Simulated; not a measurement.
# TiS2 (P-3m1): notebook

One crystal, TiS2, is run at these levels: PBE+U, PBE+D4, PBEsol, PBE+D3(BJ)+U; tasks: elastic constants, single point, density of states.

Everything below comes from runs of the program. Logs are shortened: lines on timing, memory, paths and dates and some standing lists are left out, and cuts for length are marked.

## Step 1: The structure

Symmetry: P-3m1, No. 164, trigonal system. Conventional cell: a = 3.412 Å, b = 3.412 Å, c = 5.695 Å, α = 90.00°, β = 90.00°, γ = 120.00°. Ti (site symmetry -3m) is surrounded by 6 S at 2.43 Å. S (site symmetry 3m) has 3 Ti at 2.43 Å as nearest neighbours.

## Step 2: Elastic constants, PBE+U

input.yaml reads:

```yaml
crystal:
  lattice:
    - [3.412, 0.0, 0.0]
    - [-1.706, 2.9548786777, 0.0]
    - [0.0, 0.0, 5.695]
  atoms:
    - { symbol: Ti, position_ang: [0.0, 0.0, 0.0] }
    - { symbol: S, position_ang: [1.706, 0.984959559, 4.27125] }
    - { symbol: S, position_ang: [0.0, 1.969919119, 1.42375] }
hamiltonian:
  xc: pbe
  pseudopotentials: { kind: paw, source: dft }
  hubbard:
    sites: [{ species: Ti, l: d, u_eff: 3.5 }]
    projectors: all-electron-ortho-atomic
    double_counting: fll
kpoints:
  mp_grid: { grid: [6, 6, 3] }
scf:
  occupations: { method: cold, width: 0.01 }
output:
  forces: true
  stress: true
elastic:
  mode: clamped_ion
  stencil: two_point
```

Potentials or basis: built-in PAW earlier set.

Run with:

```
$ dft run input.yaml --threads 2 --pin off --max-ram 5120MiB --backend cpu --events-out ev --progress --plain --runs-dir out
```

The log of the run:

```text
Warning: RAYON_NUM_THREADS=2 ignored (pool sized by the plan → 2); use --threads N
Ti: projections on atomic orbitals take those of the free atom [Ne] 3s2 3p6 3d2 4s2, of charge +0.00 (hamiltonian.pseudopotentials.projection_atoms); the dataset's partial waves leave at most 3.9e-6 of an orbital's norm unspanned inside its sphere
S: projections on atomic orbitals take those of the free atom [Ne] 3s2 3p4, of charge +0.00 (hamiltonian.pseudopotentials.projection_atoms); the dataset's partial waves leave at most 2.6e-8 of an orbital's norm unspanned inside its sphere
Engine: dft, aarch64-unknown-linux-gnu
Pseudopotentials: kind: paw
Pseudopotential: Ti, paw, valence charge 12, recommended cutoff 740 eV (normal), Ti.paw
Pseudopotential: S, paw, valence charge 6, recommended cutoff 510 eV (normal), S.paw
Functional definition: PBE
  parameter kappa = 0.804
  parameter beta = 0.06672455060314922
  exchange = pbe_x(kappa = kappa, mu = beta*pi^2/3)
  correlation = pbe_c(beta = beta)
Crystal: 3 atoms, lattice volume = 57.417 Å³
Basis set: ecut = 740 eV, 2635 PW (Γ), exchange–correlation on 72×72×120 points (8 copies of the dense FFT grid, shifted against one another)
Bands: 16, of which v1, the nominal top of the filled ones, is band 12 counted from 1 (11 counted from 0)
Symmetry: 12 space group operations
Space group: P-3m1 (ITA 164), of the structure as read, at distance tolerance 3.9e-5 Å
k-points: 17 of 108
Non-local potential: Ti, projectors of the file, l = 0: 2, l = 1: 2, l = 2: 2, l = 3: 1
Non-local potential: S, projectors of the file, l = 0: 2, l = 1: 2, l = 2: 2
PAW form: soft (Blöchl's): semilocal exchange-correlation on the pseudo side does not see the compensation charge
PAW one-centre angular grid: Ti, 590 points (default); XC on 64 Gauss nodes
PAW one-centre angular grid: S, 110 points (default); XC on 64 Gauss nodes
Initial density: superposition of atomic densities (chi_scale 0.1, normalization cell, long waves of neutral atoms under a Hubbard term (reshape's long-wave potential 0.06 eV rms, cloud 2.65 Å wide))
Initial wavefunctions: pseudopotential atomic-orbital guess
Functional: x = pbe(κ = 0.804, μ = 0.2195149727645171), c = pbe(β = 0.06672455060314922)
SCF iter   1: F=—  HF=-4305.734290 eV  |F-HF|=—  |Δ(HF+E_count)|=         —  Δρ=8.58e-2  dr2=5.73e0  ethr=3.10e-3  ⟨swp⟩=6.9  Hψ=1714  notcnv=0
preconditioner: auto → none  [insulator: Δε(μ)=1.402 eV  Ē_g=8.250 eV  σ=0.010 eV  W_gap=1.00  n_scr=10 (ndim 8)  ℏωp=19.6 eV  f_vac=0.001  D(μ)=0.00/eV (n_scr^D=0)  ε∞_Penn≈6.6]
SCF iter   2: F=—  HF=-4306.512437 eV  |F-HF|=—  |Δ(HF+E_count)|=   7.78e-1  S|Δr|=    0.00e0  Δρ=1.67e-1  dr2=2.73e1  ethr=3.10e-3  ⟨swp⟩=4.1  Hψ=863  notcnv=0  recentre
SCF iter   3: F=—  HF=-4304.973057 eV  |F-HF|=—  |Δ(HF+E_count)|=    1.54e0  S|Δr|=    0.00e0  Δρ=6.24e-2  dr2=3.46e0  ethr=3.10e-3  ⟨swp⟩=4.0  Hψ=986  notcnv=0  defer=2
SCF iter   4: F=—  HF=-4304.462276 eV  |F-HF|=—  |Δ(HF+E_count)|=   5.11e-1  S|Δr|=    0.00e0  Δρ=2.53e-2  dr2=4.91e-1  ethr=3.10e-3  ⟨swp⟩=3.5  Hψ=611  notcnv=0
SCF iter   5: F=—  HF=-4304.724729 eV  |F-HF|=—  |Δ(HF+E_count)|=   2.62e-1  S|Δr|=    0.00e0  Δρ=5.08e-2  dr2=2.40e0  ethr=2.04e-3  ⟨swp⟩=3.5  Hψ=653  notcnv=0  recentre
SCF iter   6: F=—  HF=-4304.491178 eV  |F-HF|=—  |Δ(HF+E_count)|=   2.34e-1  S|Δr|=    0.00e0  Δρ=6.56e-3  dr2=3.48e-2  ethr=2.04e-3  ⟨swp⟩=3.1  Hψ=569  notcnv=0
SCF iter   7: F=—  HF=-4304.492005 eV  |F-HF|=—  |Δ(HF+E_count)|=   8.27e-4  S|Δr|=    0.00e0  Δρ=6.97e-3  dr2=4.73e-2  ethr=1.45e-4  ⟨swp⟩=1.9  Hψ=325  notcnv=0
SCF iter   8: F=—  HF=-4304.485948 eV  |F-HF|=—  |Δ(HF+E_count)|=   6.06e-3  S|Δr|=    0.00e0  Δρ=2.00e-3  dr2=3.68e-3  ethr=1.45e-4  ⟨swp⟩=2.0  Hψ=397  notcnv=0
SCF iter   9: F=—  HF=-4304.485560 eV  |F-HF|=—  |Δ(HF+E_count)|=   3.88e-4  S|Δr|=    0.00e0  Δρ=4.85e-4  dr2=2.18e-4  ethr=1.53e-5  ⟨swp⟩=2.6  Hψ=409  notcnv=0
SCF iter  10: F=—  HF=-4304.485549 eV  |F-HF|=—  |Δ(HF+E_count)|=   1.09e-5  S|Δr|=    0.00e0  Δρ=1.26e-4  dr2=1.42e-5  ethr=9.07e-7  ⟨swp⟩=2.1  Hψ=388  notcnv=0
SCF iter  11: F=—  HF=-4304.485560 eV  |F-HF|=—  |Δ(HF+E_count)|=   1.02e-5  S|Δr|=    0.00e0  Δρ=2.18e-5  dr2=1.99e-7  ethr=5.90e-8  ⟨swp⟩=2.2  Hψ=366  notcnv=0
SCF iter  12: F=—  HF=-4304.485561 eV  |F-HF|=—  |Δ(HF+E_count)|=   1.01e-6  S|Δr|=    0.00e0  Δρ=9.62e-6  dr2=6.30e-8  ethr=8.27e-10  ⟨swp⟩=2.0  Hψ=408  notcnv=0
SCF iter  13: F=—  HF=-4304.485561 eV  |F-HF|=—  |Δ(HF+E_count)|=   7.53e-9  S|Δr|=    0.00e0  Δρ=3.19e-6  dr2=8.34e-9  ethr=2.63e-10  ⟨swp⟩=1.9  Hψ=303  notcnv=0
SCF iter  14: F=—  HF=-4304.485561 eV  |F-HF|=—  |Δ(HF+E_count)|=   1.06e-9  S|Δr|=    0.00e0  Δρ=2.70e-7  dr2=1.14e-10  ethr=3.48e-11  ⟨swp⟩=2.8  Hψ=454  notcnv=0
SCF iter  15: F=—  HF=-4304.485561 eV  |F-HF|=—  |Δ(HF+E_count)|=  2.64e-11  S|Δr|=    0.00e0  Δρ=4.92e-8  dr2=1.18e-12  ethr=4.75e-13 (applied; sched 1.00e-12)  ⟨swp⟩=2.0  Hψ=389  notcnv=0
SCF iter  16: F=—  HF=-4304.485561 eV  |F-HF|=—  |Δ(HF+E_count)|=    0.00e0  S|Δr|=    0.00e0  Δρ=1.44e-8  dr2=1.64e-13  ethr=4.91e-15 (applied; sched 1.00e-12)  ⟨swp⟩=2.4  Hψ=453  notcnv=0
SCF iter  17: F=-4304.485561 eV  HF=-4304.485561 eV  |F-HF|=1.82e-12  |Δ(HF+E_count)|=  1.82e-12  S|Δr|=    0.00e0  Δρ=3.57e-9  dr2=7.55e-15  ethr=1.00e-12  ⟨swp⟩=4.1  Hψ=884  notcnv=0
SCF 1 converged in 17 iterations: F = -4304.485561 eV  dr2 = 7.55e-15
[... 70 lines left out ...]
preconditioner: auto → none  [insulator: Δε(μ)=0.468 eV  Ē_g=7.198 eV  σ=0.010 eV  W_gap=1.00  n_scr=10 (ndim 8)  ℏωp=19.6 eV  f_vac=0.010  D(μ)=0.00/eV (n_scr^D=0)  ε∞_Penn≈8.4]
SCF iter   2: F=—  HF=-4304.485499 eV  |F-HF|=—  |Δ(HF+E_count)|=   8.51e-8  S|Δr|=    0.00e0  Δρ=1.44e-6  dr2=4.88e-10  ethr=1.50e-12  ⟨swp⟩=2.0  Hψ=771  notcnv=0
SCF iter   3: F=—  HF=-4304.485499 eV  |F-HF|=—  |Δ(HF+E_count)|=   1.71e-8  S|Δr|=    0.00e0  Δρ=1.26e-6  dr2=1.04e-9  ethr=1.50e-12  ⟨swp⟩=3.0  Hψ=959  notcnv=0
SCF iter   4: F=—  HF=-4304.485499 eV  |F-HF|=—  |Δ(HF+E_count)|=   1.09e-8  S|Δr|=    0.00e0  Δρ=2.11e-7  dr2=6.81e-12  ethr=1.50e-12  ⟨swp⟩=2.1  Hψ=755  notcnv=0
SCF iter   5: F=—  HF=-4304.485499 eV  |F-HF|=—  |Δ(HF+E_count)|=  1.84e-10  S|Δr|=    0.00e0  Δρ=1.03e-7  dr2=2.59e-13  ethr=2.84e-14 (applied; sched 1.00e-12)  ⟨swp⟩=2.0  Hψ=825  notcnv=0
SCF iter   6: F=-4304.485499 eV  HF=-4304.485499 eV  |F-HF|=7.28e-12  |Δ(HF+E_count)|=  1.68e-10  S|Δr|=    0.00e0  Δρ=2.34e-8  dr2=5.05e-14  ethr=1.00e-12  ⟨swp⟩=5.0  Hψ=2012  notcnv=0
SCF 7 converged in 6 iterations: F = -4304.485499 eV  dr2 = 5.05e-14
SCF converged after 17 iterations
Stability not checked: this state was not tested for a lower state beside it, because cold or Methfessel-Paxton smearing, or corrected tetrahedra, fill the levels in a way that the test cannot read (fill_not_monotonic; see scf.lower_state_search)
Free energy (F): -4304.485561 eV
Harris-Foulkes:  -4304.485561 eV  (|F-HF|=1.82e-12)
Internal energy: -4304.485561 eV  (E = F + TS)
E sigma→0 (E₀):  -4304.485561 eV
Fermi energy:    8.232529 eV
Step filling:    the computed levels leave a gap of 0.4704 eV = 47.0 smearing widths at the electron count; against every level under it full and every level over it empty, smearing changes F+E_penalty+E_count by +6.12e-246 meV and its σ→0 estimate by -6.17e-242 meV
--- Per-component energies (eV) ---
  E_band       = -218.374671
  E_kinetic    = 703.113208
  E_local      = -2139.307425  (includes V_loc(G=0)·N_el)
  E_nonlocal   = 421.711214
  E_hartree    = 648.084606
  E_xc         = -328.237358
  E_vxc        = -395.295857  (∫ρ·V_xc dr)
  E_hubbard    = 2.998162  (on-site DFT+U / exact-exchange correction)
  E_vhub       = 1.613343  (the Hubbard potential's part of the band-sum identity)
  E_paw        = -2223.746471  (= ΣΔE_a)
  E_vpaw       = -106.378332  (= ΣTr[D̂ρ^β])
  E_aug_tail   = -0.000031  (compensation charges beyond the density's cutoff)
  E_ewald      = -1389.101467
  E_smearing   = 0.000000  (= −TS)
  E_closure    = -0.000000  (closes the sum)
  Σ components = -4304.485561   (vs F -4304.485561, Δ=0.00e0)
--- Forces (eV/Å), atoms counted from 1 ---
  atom   1  Ti     0.00000000     0.00000000     0.00000000
  atom   2  S      0.00000000    -0.00000000     0.03397195
  atom   3  S      0.00000000     0.00000000    -0.03397195
  max |Σ_I F_I| component: 3.70e-17 eV/Å
--- Stress (GPa, compression-positive) ---
        4.824125       0.000000       0.000000
       -0.000000       4.824125       0.000000
        0.000000       0.000000       2.708546
  P = ⅓ Tr σ = 4.1189 GPa (41.189 kbar)
--- Band table (eV; the first three rows and the last of 17) ---
  k-point 0: bands = ["-50.5729", "-26.7702", "-26.7230", "-26.7230", "-5.8658", "-4.1450", "2.7077", "5.0739", "5.0739", "7.9117", "7.9904", "7.9904", "8.8612", "8.8612", "9.3075", "11.2121"]
  k-point 1: bands = ["-50.5727", "-26.7703", "-26.7230", "-26.7230", "-5.6286", "-4.5460", "3.6760", "5.1029", "5.1029", "6.2573", "7.8603", "7.8603", "8.8564", "8.8564", "9.7562", "11.4188"]
  k-point 2: bands = ["-50.5704", "-26.7644", "-26.7531", "-26.7299", "-5.5449", "-4.0716", "3.0865", "4.6210", "5.1462", "6.2023", "7.1930", "7.7211", "8.9417", "9.5595", "9.6642", "10.8648"]
  k-point 16: bands = ["-50.5606", "-26.8058", "-26.8058", "-26.7440", "-3.9280", "-3.9280", "3.6706", "3.6706", "3.9030", "5.0737", "5.5772", "5.5772", "9.6228", "9.8385", "9.8385", "11.0673"]
Occupation matrices written to <dir>
--- Elastic constants: 3 strain directions × 2 members + reference (group order 12) ---
  dense FFT box of the reference and of every strained cell: 36×36×60
  strains applied: 11, 33, 23; error gains: componentwise 1.00 (the most a stress slope's error grows in a printed constant), spectral 1.41 (1 for all six strains in a standard setting)
  C = ∂σ_k/∂η_j (tension-positive GPa; Voigt order 11 22 33 23 13 12):
       190.592     59.179     73.815    -24.555      0.000      0.000
        59.179    190.592     73.815     24.555     -0.000     -0.000
        71.703     71.703    160.241      0.000      0.000     -0.000
       -24.556     24.556     -0.000     83.718     -0.000      0.000
         0.000      0.000      0.000     -0.000     83.718    -24.556
         0.000     -0.000      0.000      0.000    -24.555     65.706
  reference stress σ⁰ (GPa):     -4.824     -4.824     -2.709     -0.000     -0.000      0.000
  C* (energy form; C + prestress term) asymmetry max|C*_kj − C*_jk| = 3.836e-3 GPa — a small one proves nothing (zero by symmetry where the batch's group is 432, −43m or m−3m); a large one is finite-difference/SCF noise where every solve meets its electron count
  moduli (Voigt/Reuss/Hill, GPa): K = 105.65/105.42/105.53   G = 69.08/60.57/64.82   E = 161.42   ν = 0.245
  mechanically stable: yes (min eigenvalue of sym C = 48.56 GPa)
  strain η (Voigt 11):  stress-route row diagonal C_11 = 190.59 GPa, energy-path curvature d²(F+E_count+ΔE)/dδ²/Ω₀ = 190.59 GPa
         δ    σ_11 (GPa)             F (eV)   n_scf  n_hpsi   n_pw
    -2.000e-3      -5.2078       -4304.4819655      10   13292   2637
     2.000e-3      -4.4454       -4304.4888826       7   11701   2651
  strain η (Voigt 33):  stress-route row diagonal C_33 = 160.24 GPa, energy-path curvature d²(F+E_count+ΔE)/dδ²/Ω₀ = 160.24 GPa
         δ    σ_33 (GPa)             F (eV)   n_scf  n_hpsi   n_pw
    -2.000e-3      -3.0299       -4304.4835040       9    6316   2639
     2.000e-3      -2.3889       -4304.4873876       6    5033   2655
  strain η (Voigt 23):  stress-route row diagonal C_44 = 83.72 GPa, energy-path curvature d²(F+E_count+ΔE)/dδ²/Ω₀ = 85.60 GPa
         δ    σ_23 (GPa)             F (eV)   n_scf  n_hpsi   n_pw
    -2.000e-3      -0.1678       -4304.4854992       9   13853   2649
     2.000e-3       0.1670       -4304.4854993       6   10189   2649
```

Run time: 16 s. Hardware: 2 threads of Arm Neoverse V2, shared host; peak memory 0.46 GiB.

What came out:

* Free energy: -4304.4856 eV
* Pressure: 4.1 GPa
* Largest force: 0.034 eV/Å
* Band gap on the k mesh: 0.47 eV, indirect (least direct gap 0.87 eV)
* Voigt bulk modulus: 106 GPa

Forces on the atoms (eV/Å):
```
Ti   0.000  0.000  0.000
S    0.000  0.000  0.034
S    0.000  0.000 -0.034
```

Stress tensor (GPa, compression positive):
```
4.82 0.00 0.00
0.00 4.82 0.00
0.00 0.00 2.71
```

Elastic tensor in Voigt notation (GPa, ions clamped, in the Cartesian axes of the cell as first typed):
```
191  59  74 -25   0   0
 59 191  74  25   0   0
 72  72 160   0   0   0
-25  25   0  84   0   0
  0   0   0   0  84 -25
  0   0   0   0 -25  66
```

Eigenvalues of the final occupation matrices:
| site | spin | trace | eigenvalues |
| --- | --- | --- | --- |
| site 1 | 1 | 1.25 | 0.13 0.15 0.15 0.41 0.41 |

Caveat: the cell is more than 3 GPa from zero pressure, which shifts response properties; odd divisions of the mesh miss points on the zone boundary, where band edges often lie, so the gap on the mesh can be too wide. A k mesh can miss the band edges.

## Step 3: Single point, PBE+D4, 15.31 Å³/atom (volume scaled by 0.8)

input.yaml reads:

```yaml
crystal:
  lattice:
    - [3.1674202201, 0.0, 0.0]
    - [-1.58371011, 2.743066375, 0.0]
    - [0.0, 0.0, 5.2867696815]
  atoms:
    - { symbol: Ti, position: [0.0, 0.0, 0.0] }
    - { symbol: S, position: [0.6666666667, 0.3333333333, 0.75] }
    - { symbol: S, position: [0.3333333333, 0.6666666667, 0.25] }
hamiltonian:
  xc: pbe
  pseudopotentials: { kind: paw, source: dft }
  dispersion: d4
kpoints:
  mp_grid: { grid: [9, 9, 5] }
scf:
  occupations: { method: gaussian, width: 0.1 }
output:
  forces: true
  stress: true
  eigenvalues: true
```

Potentials or basis: built-in PAW earlier set.

Run with:

```
$ dft run input.yaml --threads 2 --pin off --max-ram 5120MiB --backend cpu --events-out ev --progress --plain --runs-dir out
```

Run time: 2.6 s. Hardware: 2 threads of Arm Neoverse V2, shared host; peak memory 0.38 GiB.

The run converged. Its results:

```
Free energy            : -4307.7680 eV
Pressure               : 30.3 GPa
Largest force          : 3.117 eV/Å
Band gap on the k mesh : none (metal or under the smearing width)
```

Caveat: pairwise dispersion overbinds metals, which lowers pressure and volume.

[end of part 1 of 2]
